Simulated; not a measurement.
# TiSe2O6: Field gradients at the nuclei

The cell is a structure deposited in the COD, its atoms then relaxed with PBE in this cell.

Space group P2_1/c (No. 14); a = 4.7410, b = 8.2554, c = 6.7547 Å, β = 110.57°.

```
site  Wyckoff  site symmetry       x       y       z
  Ti       2b             -1  0.5000  0.0000  0.0000
  Se       4e              1  0.1305  0.1372  0.3282
  O7       4e              1  0.5961  0.5451  0.2420
 O11       4e              1  0.1677  0.6562  0.4066
 O15       4e              1  0.2376  0.3374  0.3332
```

One atom of each set is listed.

Method: Kohn–Sham DFT, PBE, plane waves and PAW, scalar-relativistic, 420 eV cutoff, Γ-centred 5×3×4 k-points, Fermi–Dirac smearing 0.02 eV.

C_Q = eQV_zz/h, which is 24.18 MHz for Q = 1 b and V_zz = 10²¹ V/m²; η = (V_xx − V_yy)/V_zz.

⁴⁹Ti: I = 7/2, Q = 247.0 mb; 17O: I = 5/2, Q = -25.58 mb. Nuclear quadrupole moments: year-2017 set (Pyykkö).

Question: Which values are expected at the nuclei?

Answer: 

| site | atoms | first shell | V_zz (10²¹ V/m²) | η | C_Q (MHz) |
| --- | --- | --- | --- | --- | --- |
| Ti | 2 | 6 O at 1.91–1.99 Å | 2.62 | 0.61 | 15.7 |
| Se | 4 | 3 O at 1.71–1.73 Å | -32.8 | 0.09 | – |
| O7 | 4 | 1 Se at 1.71 Å, 1 Ti at 1.99 Å, angle 139° | 13.43 | 0.13 | -8.31 |
| O11 | 4 | 1 Se at 1.72 Å, 1 Ti at 1.96 Å, angle 123° | 13.25 | 0.14 | -8.19 |
| O15 | 4 | 1 Se at 1.73 Å, 1 Ti at 1.91 Å, angle 144° | 13.18 | 0.11 | -8.15 |

At O7, O11 and O15 V_zz points along the shorter of its two bonds, to Se (within 3°) in each case. At Se V_zz stands upright on the plane through its three neighbours (within 3°).

Se has no stable isotope with a ground-state quadrupole moment in the table, so no C_Q is given.

At this cell the principal stresses reach 5 GPa in size with PBE, which can matter for small gradients.

Cost: a run of the calculation behind this (18 atoms in its input) needed 2.6 min of wall time on one thread of Arm Neoverse V2, with a peak memory of 0.79 GiB. The command was `dft run input.yaml --threads 1 --pin off --max-ram 3072MiB --backend cpu --events-out ev --progress --plain --runs-dir out`. The host was shared, and the program was a development build.
